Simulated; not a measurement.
BiO and the effect of the functional

Space group R3m:H (No. 160). a = 4.000 Å, b = 4.000 Å, c = 9.367 Å, α = 90.00°, β = 90.00°, γ = 120.00°
| atom | site | symmetry | x | y | z |
| --- | --- | --- | --- | --- | --- |
| Bi | 3a | 3m | 0.3333 | 0.6667 | 0.6739 |
| O | 3a | 3m | 0.3333 | 0.6667 | 0.9344 |

The cell comes from a database or a generator and needn't be the stable form of this composition.

Kept alike: task band structure; k mesh 8 × 8 × 8; occupations fermi-dirac, width 0.05 eV; no spin polarisation. Program: an electronic-structure code, all-electron LAPW, scalar-relativistic. The mesh is that of the run's cell of 2 atoms. No spin-orbit coupling.

| run | pressure (GPa) |
| --- | --- |
| A | 0.43 |
| B | -2.90 |
| C | -5.03 |

Pressure is positive in compression. For a metal such a mesh leaves the last digits unconverged.

**Question.** The runs differ in the functional alone: LDA; PBE; PBEsol. Which run is which?

**Answer.** Run A is PBE; run B is PBEsol; run C is LDA. The pressure runs from -5.03 (LDA) to 0.43 GPa (PBE). From PBE: LDA -5.46; PBEsol -3.33.

Wall time of the runs with 2 atoms in the input: LDA band structure, 41 s; PBEsol band structure, 45 s; PBE band structure, 46 s. They ran on one thread of Arm Neoverse V2. The times give a sense of scale, and aren't a controlled comparison. The hosts were shared, so the times are rough. The program was a development build.
